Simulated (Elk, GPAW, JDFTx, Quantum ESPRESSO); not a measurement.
**Measured and computed bulk modulus of 6 crystals**

Computed bulk modulus (GPa) beside measured values. Moduli come from Birch-Murnaghan fits over scaled cells with fixed shape and fractions. Spin polarisation and spin-orbit coupling are off unless named.

- PBE: GPAW (GPAW PAW data sets (gpaw-data 1.2.1)) for Al, BAs, BP, Ta, C; Quantum ESPRESSO (SSSP 1.3 efficiency PBE) for GaP; cutoffs 600 to 952 eV; k meshes of 512 to 2197 points
- PBEsol: GPAW (PAW data sets generated for this functional) for Al, BAs, BP, Ta, C; JDFTx (PseudoDojo-SR-PBEsol-0.4.1-standard) for GaP; cutoffs 600 to 1088 eV; k meshes of 512 to 1331 points
- revPBE-D3(0): GPAW (the program's PAW data sets (release 1.2.1) made for this functional) for Al, BAs, BP, Ta, C; Elk (all-electron APW+lo, large basis) for GaP; cutoffs 600 to 800 eV for plane waves; k meshes of 216 to 1331 points

| crystal | measured | T (K) | source | PBE | PBEsol | revPBE-D3(0) |
| --- | --- | --- | --- | --- | --- | --- |
| GaP (F-43m) | 87.5 | - | [1] | 76.8 | 84.7 | 81.4 |
| Al (Fm-3m) | 76.9 | - | [2] | 79.3 | 83.6 | 86.9 |
| BAs (F-43m) | 148 | - | [3] | 132.3 | 141.4 | 131.8 |
| BP (F-43m) | 174 | 300 | [4] | 162.1 | 169.7 | 163.7 |
| Ta (Im-3m) | 194 | - | [5] | 194.4 | 211.8 | 219.9 |
| C (Fd-3m) | 443 | - | [6] | 433.3 | 450.5 | 423.3 |
| mean error (%) |  |  |  | -4.8 | +1.6 | -0.3 |
| mean absolute error (%) |  |  |  | 5.9 | 5.0 | 9.1 |

Measured values as reported or quoted in: [1] arxiv:1709.06667. [2] pmc:3831299, doi:10.1107/S0021889813023728. [3] arxiv:1911.11281, doi:10.1063/1.5116025. [4] arxiv:1901.06272. [5] arxiv:1910.08312. [6] arxiv:1701.05631. A dash under T means that the source gives none. Most values rest on one paper, and a large miss can be the paper's sample or method.

Mean absolute errors: PBEsol 5.0, PBE 5.9, revPBE-D3(0) 9.1 %; mean signed errors: PBE -4.8, PBEsol +1.6, revPBE-D3(0) -0.3 %. The worst miss is revPBE-D3(0) on Ta (+13.4 %).  The runs are for a static lattice, while the measurements hold temperature and zero-point motion. Meshes of this size aren't converged for the metals. Columns can differ in programs, potentials, basis sets, cutoffs and meshes within a row, which adds scatter of its own. Where several set-ups ran one level, the entry is one near their median; a run lay far from it for BAs.

Wall-clock times: PBE equation of state in Quantum ESPRESSO (2 atoms), 4.1 min on one thread. Each time covers all that its run computed. The hosts were shared with other jobs. The version of Quantum ESPRESSO was 7.5.
